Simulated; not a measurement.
**AgCl (Chlorargyrite): the effect of functional**

The system is AgCl (Chlorargyrite).

```
Ag Cl
1.0
     0.00000    2.67917    2.67917
     2.67917    0.00000    2.67917
     2.67917    2.67917    0.00000
Ag Cl
1 1
Direct
  0.00000 0.00000 0.00000
  0.50000 0.50000 0.50000
```

The cell isn't the ideal one: volume scaled by 0.94.

Alike in all runs:

* Program: an electronic-structure code
* Task: single point
* Potentials or basis: all-electron LAPW, scalar-relativistic
* Cutoff: 226 eV (chosen from the basis error)
* Basis error allowed: 0.001 eV/atom
* k mesh: 8 × 8 × 8
* Occupations: fermi-dirac, width 0.05 eV
* Spin: no spin polarisation

| functional | gap on the mesh (eV) | pressure (GPa) |
| --- | --- | --- |
| LDA | ? | ? |
| PBEsol | 0.73 | 3.2 |
| r2SCAN | 1.50 | 6.8 |

What does the run with functional LDA give?

gap on the mesh 0.63 eV; pressure -0.1 GPa.

A k mesh can miss the band edges.

Runs at the PBE level aren't shown here.

Wall times with 2 atoms in the input: LDA single point, 11 s; PBEsol single point, 14 s; r2SCAN single point, 19 s. They ran on one thread of AMD EPYC 7R43 (Zen 3). This isn't a like-for-like benchmark. The hosts were shared with other jobs. The program was a development build.
